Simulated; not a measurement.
A plane-wave DFT run (scalar-relativistic PAW potentials unless the input names others): input and command.

```yaml
crystal:
  lattice:
    - [3.8711942916, 0.0, 0.0]
    - [0.0, 3.8711942916, 0.0]
    - [0.0, 0.0, 8.6838524104]
  atoms:
    - { symbol: Cu, position: [0.0, 0.0, 0.5] }
    - { symbol: Cu, position: [0.5, 0.5, 0.5] }
    - { symbol: Bi, position: [0.0, 0.5, 0.8545965229] }
    - { symbol: Bi, position: [0.5, 0.0, 0.1454034771] }
    - { symbol: Se, position: [0.5, 0.0, 0.6790904978] }
    - { symbol: Se, position: [0.0, 0.5, 0.3209095022] }
    - { symbol: O, position: [0.5, 0.5, 0.0] }
    - { symbol: O, position: [0.0, 0.0, 0.0] }
basis:
  ecutwfc: 420
kpoints:
  mp_grid: { grid: [10, 10, 4] }
hamiltonian:
  xc: pbe
  hubbard: { sites: [{ species: Cu, l: d, u_eff: 4.0 }] }
scf:
  occupations: { method: gaussian, width: 0.01 }
output:
  forces: true
  eigenvalues: true
  stress: true
```

```bash
dft run input.yaml --threads 2 --pin off --max-ram 5120MiB --backend cpu --events-out ev --progress --plain --runs-dir out
```

Abridged log:
```
Basis set: ecut = 420 eV, 2597 PW (Γ), exchange–correlation on 54×54×120 points (8 copies of the dense FFT grid, shifted against one another)
Bands: 68, of which v1, the nominal top of the filled ones, is band 56 counted from 1 (55 counted from 0)
Symmetry: 16 space group operations
k-points: 63 of 400
SCF iter   1: F=—  HF=-50121.057183 eV  |F-HF|=—  |Δ(HF+E_count)|=         —  Δρ=8.02e-2  dr2=3.39e1  ethr=3.10e-3  ⟨swp⟩=6.0  Hψ=15227  notcnv=0  defer=5
SCF iter   2: F=—  HF=-50116.898551 eV  |F-HF|=—  |Δ(HF+E_count)|=    4.16e0  Δρ=6.99e-2  dr2=4.26e0  ethr=3.10e-3  ⟨swp⟩=3.5  Hψ=9186  notcnv=0  defer=345
SCF iter   3: F=—  HF=-50115.987618 eV  |F-HF|=—  |Δ(HF+E_count)|=   9.11e-1  Δρ=2.21e-2  dr2=1.33e0  ethr=3.10e-3  ⟨swp⟩=2.1  Hψ=8625  notcnv=0  defer=352
SCF iter   4: F=—  HF=-50115.824722 eV  |F-HF|=—  |Δ(HF+E_count)|=   1.63e-1  Δρ=1.68e-2  dr2=3.01e-1  ethr=1.19e-3  ⟨swp⟩=2.2  Hψ=6397  notcnv=0  defer=340
SCF iter   5: F=—  HF=-50115.790254 eV  |F-HF|=—  |Δ(HF+E_count)|=   3.45e-2  Δρ=7.20e-3  dr2=4.22e-2  ethr=2.68e-4  ⟨swp⟩=2.8  Hψ=5706  notcnv=0  defer=340
SCF iter   6: F=—  HF=-50115.795080 eV  |F-HF|=—  |Δ(HF+E_count)|=   4.83e-3  Δρ=1.29e-3  dr2=3.56e-3  ethr=3.77e-5  ⟨swp⟩=2.5  Hψ=7073  notcnv=0  defer=334
SCF iter   7: F=—  HF=-50115.794878 eV  |F-HF|=—  |Δ(HF+E_count)|=   2.01e-4  Δρ=6.54e-4  dr2=3.92e-4  ethr=3.18e-6  ⟨swp⟩=2.2  Hψ=7416  notcnv=0  defer=334
SCF iter   8: F=—  HF=-50115.795103 eV  |F-HF|=—  |Δ(HF+E_count)|=   2.25e-4  Δρ=3.69e-4  dr2=1.34e-4  ethr=3.50e-7  ⟨swp⟩=2.0  Hψ=6976  notcnv=0  defer=334
SCF iter   9: F=—  HF=-50115.795134 eV  |F-HF|=—  |Δ(HF+E_count)|=   3.11e-5  Δρ=6.36e-5  dr2=6.07e-6  ethr=1.19e-7  ⟨swp⟩=2.0  Hψ=6970  notcnv=0  defer=334
SCF iter  10: F=—  HF=-50115.795136 eV  |F-HF|=—  |Δ(HF+E_count)|=   2.14e-6  Δρ=3.09e-5  dr2=1.01e-6  ethr=5.42e-9  ⟨swp⟩=2.0  Hψ=7040  notcnv=0  defer=334
SCF iter  11: F=-50115.795136 eV  HF=-50115.795136 eV  |F-HF|=1.24e-8  |Δ(HF+E_count)|=   3.39e-7  Δρ=5.58e-6  dr2=4.01e-8  ethr=8.93e-11  ⟨swp⟩=10.4  Hψ=22974  notcnv=0
SCF 1 converged in 11 iterations: F = -50115.795136 eV  dr2 = 4.01e-8
SCF converged after 11 iterations
Free energy (F): -50115.795136 eV
Harris-Foulkes:  -50115.795136 eV  (|F-HF|=1.24e-8)
Internal energy: -50115.795136 eV  (E = F + TS)
E sigma→0 (E₀):  -50115.795136 eV
Fermi energy:    13.462937 eV
--- Forces (eV/Å), atoms counted from 1 ---
  atom   1  Cu     0.00000000     0.00000000     0.00000000
  atom   2  Cu     0.00000000     0.00000000     0.00000000
  atom   3  Bi     0.00000000     0.00000000    -0.00517179
  atom   4  Bi     0.00000000     0.00000000     0.00517179
  atom   5  Se     0.00000000     0.00000000    -0.00260580
  atom   6  Se     0.00000000     0.00000000     0.00260580
  atom   7  O      0.00000000     0.00000000     0.00000000
  atom   8  O      0.00000000     0.00000000     0.00000000
--- Stress (GPa, compression-positive) ---
        8.873574       0.000000       0.000000
        0.000000       8.873574       0.000000
        0.000000       0.000000       8.863316
  P = ⅓ Tr σ = 8.8702 GPa (88.702 kbar)
Occupation matrices written to <dir>
```

Apart from outputs, empty bands and the relaxation, which only the reference makes, the input differs from a reference run on usual settings in scf.occupations.width: 0.02 → 0.01. The reference, at the same geometry, ended its own course with pressure 8.87 GPa, largest force 0.005 eV/Å, gap on the mesh 0.91 eV. This run converged in 11 SCF iterations with an energy at zero smearing within 0.01 meV/atom of the reference's, pressure 8.87 GPa, largest force 0.005 eV/Å, gap on the mesh 0.91 eV.

It took 11 s on 2 threads of AMD EPYC 9R45 96-Core Processor (Zen 5), with other jobs on the host, peak memory 1.1 GiB.